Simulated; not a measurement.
LiNbO2: single point with the program

System: LiNbO$_{2}$, a cell derived from the structure in space group 194 by a strain and random displacements, 8 atoms in the cell.

Input (lattice in Å, positions in fractions of it)
```yaml
crystal:
  lattice:
    - [2.919714, 0.031881, -0.03952]
    - [-1.432247, 2.514511, 0.000663]
    - [-0.141505, -0.078958, 10.369548]
  atoms:
    - { symbol: Li, position: [0.095991, 0.49202, 0.237165] }
    - { symbol: Li, position: [0.115065, 0.503437, 0.746582] }
    - { symbol: Nb, position: [0.412829, 0.138424, 0.986883] }
    - { symbol: Nb, position: [0.734955, 0.787805, 0.494259] }
    - { symbol: O, position: [0.419677, 0.144329, 0.368981] }
    - { symbol: O, position: [0.729861, 0.789162, 0.86505] }
    - { symbol: O, position: [0.408696, 0.12862, 0.616444] }
    - { symbol: O, position: [0.754657, 0.831154, 0.114261] }
kpoints:
  mp_grid: { grid: [5, 5, 1] }
hamiltonian:
  xc: r2scan
  pseudopotentials: { kind: paw, source: dft }
scf:
  occupations: { method: fermi_dirac, width: 0.15 }
  convergence: { dr2_threshold: "1e-10 eV" }
  max_iter: 300
output:
  forces: true
  stress: true
basis:
  xc_grid: 2
```

Level of theory: development build, r²SCAN, plane waves, PAW datasets (earlier set, tuned by hand).

What the run gave

```json
{
  "Plane-wave cutoff used": "1050 eV",
  "Pressure": "2.50 GPa",
  "Largest force": "1.304 eV/Å on Nb3",
  "Smearing term TS": "0.4 meV/atom",
  "Valence electrons": "56",
  "Irreducible k-points": "13",
  "CPU time": "of the order of 50 core-seconds on a shared host"
}
```

```json
{"atom": "Li1", "Fx (eV/Å)": "-0.006", "Fy (eV/Å)": "-0.010", "Fz (eV/Å)": "0.320"}
{"atom": "Li2", "Fx (eV/Å)": "-0.137", "Fy (eV/Å)": "-0.143", "Fz (eV/Å)": "-0.556"}
{"atom": "Nb3", "Fx (eV/Å)": "-0.341", "Fy (eV/Å)": "0.208", "Fz (eV/Å)": "1.242"}
{"atom": "Nb4", "Fx (eV/Å)": "0.223", "Fy (eV/Å)": "0.698", "Fz (eV/Å)": "-0.578"}
{"atom": "O5", "Fx (eV/Å)": "-0.472", "Fy (eV/Å)": "-0.699", "Fz (eV/Å)": "-0.807"}
{"atom": "O6", "Fx (eV/Å)": "0.053", "Fy (eV/Å)": "0.333", "Fz (eV/Å)": "-0.957"}
{"atom": "O7", "Fx (eV/Å)": "0.209", "Fy (eV/Å)": "0.073", "Fz (eV/Å)": "1.248"}
{"atom": "O8", "Fx (eV/Å)": "0.472", "Fy (eV/Å)": "-0.460", "Fz (eV/Å)": "0.089"}
```

Stress tensor in GPa, compression positive:
```
-0.10 -3.52  4.39
-3.52 -0.21  0.97
 4.39  0.97  7.80
```

The stress includes the program's correction for the finite plane-wave basis.

The k-mesh is coarse, so these values belong to this mesh and can lie far from the converged ones.
